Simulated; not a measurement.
# GdAl2 (Fd-3m): single point with PBE

Aim: the single point of GdAl2 with PBE.

Program: an electronic-structure code. These are calculated values, not measurements. Logs are shortened: lines on timing, memory, paths and dates and some standing lists are left out, and cuts for length are marked.

## 1. Starting point

It takes space group Fd-3m (No. 227, cubic). The conventional cell has a = 7.884 Å, b = 7.884 Å, c = 7.884 Å, α = 90.00°, β = 90.00°, γ = 90.00°. Around Gd (site symmetry -43m) lie 12 Al at 3.27 Å and 4 Gd at 3.41 Å. Around Al (site symmetry -3m) lie 6 Al at 2.79 Å.

The cell comes from a database or a generator and needn't be the stable form of this composition.

## 2. Single point, PBE, collinear spin, ferromagnetic start

Contents of input.yaml:

```yaml
crystal:
  lattice:
    - [0.0, 3.9421939115, 3.9421939115]
    - [3.9421939115, 0.0, 3.9421939115]
    - [3.9421939115, 3.9421939115, 0.0]
  atoms:
    - { symbol: Gd, position: [0.25, 0.25, 0.25], spin: 8.5 }
    - { symbol: Gd, position: [0.0, 0.0, 0.0], spin: 8.5 }
    - { symbol: Al, position: [0.625, 0.625, 0.125] }
    - { symbol: Al, position: [0.625, 0.125, 0.625] }
    - { symbol: Al, position: [0.125, 0.625, 0.625] }
    - { symbol: Al, position: [0.625, 0.625, 0.625] }
hamiltonian:
  xc: pbe
  pseudopotentials: { kind: paw }
magnetization:
  spin_polarized: true
kpoints:
  mp_grid: { grid: [6, 6, 6] }
scf:
  occupations: { method: fermi_dirac, width: 0.05 }
output:
  forces: true
  stress: true
  eigenvalues: true
```

Potentials or basis: built-in PAW.

The run is started by

```console
> dft run input.yaml --threads 2 --pin off --max-ram 5120MiB --backend cpu --events-out ev --progress --plain --runs-dir out
```

The log of the run:

```text
Warning: where an SCF of this run starts from atoms to list the orders of its open shells, Gd (sites 0, 1, from 0) starts with 6.64 μB on its 4f shell and 0.64 μB on its 5d shell, in the place of the 8.50 μB that the deck gives it: its open shells can hold no more by Hund's first rule. To start from spheres of the given moment, type scf.initial_density.shell_occupations: []
Warning: RAYON_NUM_THREADS=2 ignored (pool sized by the plan → 2); use --threads N
Engine: dft, x86_64-unknown-linux-gnu
Pseudopotentials: kind: paw
Pseudopotential: Gd, paw, valence charge 18, recommended cutoff 420 eV (normal), Gd.paw
Pseudopotential: Al, paw, valence charge 3, recommended cutoff 420 eV (normal), Al.paw
Functional definition: PBE
  parameter kappa = 0.804
  parameter beta = 0.06672455060314922
  exchange = pbe_x(kappa = kappa, mu = beta*pi^2/3)
  correlation = pbe_c(beta = beta)
Crystal: 6 atoms, lattice volume = 122.530 Å³
Basis set: ecut = 420 eV, 2421 PW (Γ), exchange–correlation on 80×80×80 points (8 copies of the dense FFT grid, shifted against one another)
Bands: 39, of which v1, the nominal top of the filled ones, is band 24 counted from 1 (23 counted from 0)
Symmetry: 48 space group operations
Space group: Fd-3m (ITA 227), of the structure as read, at distance tolerance 5.0e-5 Å
Magnetic group: BNS 227.128 (UNI 1630), of the structure as read, at distance tolerance 5.0e-5 Å
k-points: 16 of 216
Non-local potential: Gd, projectors of the file, l = 0: 3, l = 1: 2, l = 2: 2, l = 3: 3
Non-local potential: Al, projectors of the file, l = 0: 2, l = 1: 2, l = 2: 1
PAW form: soft (Blöchl's): semilocal exchange-correlation on the pseudo side does not see the compensation charge
PAW one-centre angular grid: Gd, 590 points (default); XC on 64 Gauss nodes
PAW one-centre angular grid: Al, 110 points (default); XC on 64 Gauss nodes
Initial density: superposition of atomic densities (chi_scale 0.1, normalization cell)
Starting moments: Σ|m| = 17 μB on 2 of 6 sites
Initial wavefunctions: pseudopotential atomic-orbital guess
Functional: x = pbe(κ = 0.804, μ = 0.2195149727645171), c = pbe(β = 0.06672455060314922)
iter 1 solved again at ethr=2.96e-3 eV; its pass at ethr=3.10e-3 eV (dr2=1.42e0 eV) is discarded
SCF iter   1: F=—  HF=-20817.240010 eV  |F-HF|=—  |Δ(HF+E_count)|=         —  Δρ=2.75e-2 (↑1.04e-2 ↓2.75e-2)  dr2=1.43e0  dr2_m=2.06e-1  M=14.349 μB ∫|m|=14.409 μB  β_m=0.30  ethr=2.96e-3  ⟨swp⟩=1.0  Hψ=6943  notcnv=0
Mixer restart at iter 1: flushing history
preconditioner: auto → Kerker (q_TF=auto, 2.334 Å⁻¹)  [metal: Δε(μ)=0.017 eV  Ē_g=9.894 eV  σ=0.050 eV  W_gap=0.08  n_scr=26 (ndim 8)  ℏωp=22.3 eV  f_vac=0.000  D(μ)=4.45/eV (n_scr^D=26)]
spin=Collinear: Kerker preconditioning applied to the charge; magnetization (m = ρ↑ − ρ↓) channel mixes plain (no charge-response kernel on spin).
SCF iter   2: F=—  HF=-20817.422208 eV  |F-HF|=—  |Δ(HF+E_count)|=   1.82e-1  Δρ=2.18e-2 (↑9.05e-3 ↓2.18e-2)  dr2=8.02e-1  dr2_m=1.61e-1  M=14.402 μB ∫|m|=14.477 μB  β_m=0.53  ethr=2.96e-3  ⟨swp⟩=2.7  Hψ=1847  notcnv=0
SCF iter   3: F=—  HF=-20817.636870 eV  |F-HF|=—  |Δ(HF+E_count)|=   2.15e-1  Δρ=1.03e-2 (↑4.43e-3 ↓1.03e-2)  dr2=2.81e-1  dr2_m=1.15e-2  M=14.563 μB ∫|m|=14.710 μB  β_m=0.53  ethr=1.67e-3  ⟨swp⟩=3.5  Hψ=2618  notcnv=0  defer=20
SCF iter   4: F=—  HF=-20817.656085 eV  |F-HF|=—  |Δ(HF+E_count)|=   1.92e-2  Δρ=1.77e-3 (↑1.44e-3 ↓1.77e-3)  dr2=5.36e-3  dr2_m=1.53e-3  M=14.661 μB ∫|m|=14.841 μB  β_m=0.77  ethr=5.85e-4  ⟨swp⟩=3.2  Hψ=2928  notcnv=0  defer=19
SCF iter   5: F=—  HF=-20817.660957 eV  |F-HF|=—  |Δ(HF+E_count)|=   4.87e-3  Δρ=6.84e-4 (↑6.70e-4 ↓6.84e-4)  dr2=5.53e-4  dr2_m=3.82e-4  M=14.681 μB ∫|m|=14.872 μB  β_m=0.88  ethr=1.12e-5  ⟨swp⟩=2.2  Hψ=2562  notcnv=0  defer=22
SCF iter   6: F=—  HF=-20817.661665 eV  |F-HF|=—  |Δ(HF+E_count)|=   7.08e-4  Δρ=1.22e-4 (↑1.22e-4 ↓1.07e-4)  dr2=6.69e-5  dr2_m=8.32e-7  M=14.697 μB ∫|m|=14.897 μB  β_m=0.91  ethr=1.15e-6  ⟨swp⟩=2.0  Hψ=2030  notcnv=0  defer=24
SCF iter   7: F=—  HF=-20817.661659 eV  |F-HF|=—  |Δ(HF+E_count)|=   6.45e-6  Δρ=4.20e-5 (↑2.61e-5 ↓4.20e-5)  dr2=4.17e-6  dr2_m=4.51e-7  M=14.698 μB ∫|m|=14.899 μB  β_m=0.96  ethr=1.39e-7  ⟨swp⟩=2.0  Hψ=2019  notcnv=0  defer=24
SCF iter   8: F=—  HF=-20817.661666 eV  |F-HF|=—  |Δ(HF+E_count)|=   7.24e-6  Δρ=1.64e-5 (↑1.03e-5 ↓1.64e-5)  dr2=9.60e-7  dr2_m=4.85e-8  M=14.699 μB ∫|m|=14.901 μB  β_m=0.98  ethr=8.68e-9  ⟨swp⟩=2.0  Hψ=2036  notcnv=0  defer=25
SCF iter   9: F=—  HF=-20817.661666 eV  |F-HF|=—  |Δ(HF+E_count)|=   5.15e-8  Δρ=2.64e-6 (↑1.62e-6 ↓2.64e-6)  dr2=6.56e-9  dr2_m=4.10e-9  M=14.699 μB ∫|m|=14.901 μB  β_m=0.99  ethr=2.00e-9  ⟨swp⟩=2.1  Hψ=1966  notcnv=0  defer=25
SCF iter  10: F=-20817.661666 eV  HF=-20817.661666 eV  |F-HF|=8.99e-10  |Δ(HF+E_count)|=   5.04e-9  Δρ=8.64e-7 (↑8.64e-7 ↓6.92e-7)  dr2=7.48e-10  dr2_m=4.68e-10  M=14.699 μB ∫|m|=14.901 μB  ethr=1.37e-11  ⟨swp⟩=6.8  Hψ=4905  notcnv=0
SCF 1 converged in 10 iterations: F = -20817.661666 eV  dr2 = 7.48e-10
SCF converged after 10 iterations
Magnetization: 14.6987 μB (31.3493 up, 16.6507 down)
Absolute magnetization: 14.9008 μB (∫|ρ↑−ρ↓|, with the PAW one-centre terms)
Spin contamination: 0.0702 ħ² per cell (⟨S²⟩ above its minimum at these occupations)
Per-site moments (μB) at R_I (Å): [(7.153905710482458, 1.3483364869496177), (7.153905710482454, 1.348336486949618), (-0.016710315080641164, 1.1498652196242627), (-0.016710315080640314, 1.1498652196242627), (-0.016710315080640185, 1.1498652196242627), (-0.016710315080639627, 1.1498652196242627)]
Free energy (F): -20817.661666 eV
Harris-Foulkes:  -20817.661666 eV  (|F-HF|=8.99e-10)
Internal energy: -20817.636295 eV  (E = F + TS)
E sigma→0 (E₀):  -20817.648980 eV
Entropy (-TS):   -0.025371 eV (-4.228 meV/atom)
Fermi energy:    10.807461 eV
--- Per-component energies (eV) ---
  E_band       = -29.185535
  E_kinetic    = 901.374406
  E_local      = -5073.090950  (includes V_loc(G=0)·N_el)
  E_nonlocal   = 617.642635
  E_hartree    = 2185.407083
  E_xc         = -627.725696
  E_vxc        = -624.738679  (∫ρ·V_xc dr)
  E_paw        = -14767.589493  (= ΣΔE_a)
  E_vpaw       = -221.186624  (= ΣTr[D̂ρ^β])
  E_aug_tail   = -0.000008  (compensation charges beyond the density's cutoff)
  E_ewald      = -4053.654270
  E_smearing   = -0.025371  (= −TS)
  E_closure    = 0.000000  (closes the sum)
  Σ components = -20817.661666   (vs F -20817.661666, Δ=0.00e0)
--- Forces (eV/Å), atoms counted from 1 ---
  atom   1  Gd     0.00000000    -0.00000000    -0.00000000
  atom   2  Gd     0.00000000     0.00000000    -0.00000000
  atom   3  Al     0.00000000    -0.00000000    -0.00000000
  atom   4  Al     0.00000000    -0.00000000    -0.00000000
  atom   5  Al     0.00000000    -0.00000000    -0.00000000
  atom   6  Al     0.00000000    -0.00000000    -0.00000000
  max |Σ_I F_I| component: 6.94e-18 eV/Å
--- Stress (GPa, compression-positive) ---
        0.810545      -0.000000      -0.000000
       -0.000000       0.810545      -0.000000
        0.000000      -0.000000       0.810545
  P = ⅓ Tr σ = 0.8105 GPa (8.105 kbar)
--- Band table (eV; the first three rows and the last of 32) ---
  k-point 0 ↑: bands = ["-34.0908", "-34.0065", "-11.6824", "-11.6824", "-11.6824", "-11.3685", "-11.3685", "-11.3685", "1.6348", "6.3222", "6.3271", "6.3271", "6.3271", "6.3593", "6.3593", "6.3593", "6.3637", "6.4323", "6.4323", "6.4323", "6.4554", "6.4554", "6.4554", "7.2332", "8.0577", "8.0577", "8.0577", "8.4184", "8.4184", "8.4184", "8.4868", "8.4868", "11.3010", "13.2939", "13.2939", "13.2939", "14.5833", "14.5833", "15.2182"]
  k-point 1 ↑: bands = ["-34.0866", "-34.0107", "-11.6931", "-11.6931", "-11.6844", "-11.3705", "-11.3576", "-11.3576", "1.8519", "5.9761", "6.3220", "6.3220", "6.3248", "6.3602", "6.3738", "6.3738", "6.4131", "6.4210", "6.4210", "6.4275", "6.4522", "6.4522", "6.4548", "6.5922", "7.5106", "7.5106", "7.7687", "8.5712", "8.5712", "9.2248", "9.2248", "9.3845", "11.9957", "12.8219", "13.2788", "13.2788", "14.1842", "14.1842", "14.8503"]
  k-point 2 ↑: bands = ["-34.0765", "-34.0208", "-11.7128", "-11.7128", "-11.6904", "-11.3725", "-11.3377", "-11.3377", "2.4421", "4.8429", "6.3233", "6.3233", "6.3301", "6.3621", "6.3856", "6.3856", "6.4045", "6.4065", "6.4065", "6.4094", "6.4378", "6.4448", "6.4448", "6.4534", "7.0780", "7.0780", "7.5122", "8.9031", "8.9031", "10.0846", "10.0846", "10.4776", "11.9202", "13.1211", "13.1211", "13.3458", "13.4484", "13.4484", "14.8021"]
  k-point 15 ↓: bands = ["-30.9174", "-30.9174", "-9.5029", "-9.5029", "-9.2275", "-9.2275", "-8.9371", "-8.9371", "3.7576", "3.7576", "6.5663", "6.5663", "8.7661", "8.7661", "10.0745", "10.0745", "11.0901", "11.0901", "11.4254", "11.4254", "11.5571", "11.5571", "11.5662", "11.5662", "11.6220", "11.6220", "11.7222", "11.7222", "11.7876", "11.7876", "11.9325", "11.9325", "12.5314", "12.5314", "13.5184", "13.5184", "14.5716", "14.5716", "15.2817"]
```

It took 11 s on 2 threads of Intel Xeon at 2.70GHz, shared host; peak memory 0.52 GiB.

What came out:

| Property | Result |
| --- | --- |
| Free energy | -20817.6617 eV |
| Pressure | 0.8 GPa |
| Band gap on the k mesh | none (metal or under the smearing width) |
| Net moment | 14.70 μB per cell |
| Absolute moment | 14.90 μB per cell |
| Site moments | Gd +7.15; Al -0.02 μB |

Caveat: spin-orbit coupling is left out, which moves the levels of the heavy elements; without U or exact exchange the f levels are misplaced, which can shift volumes.
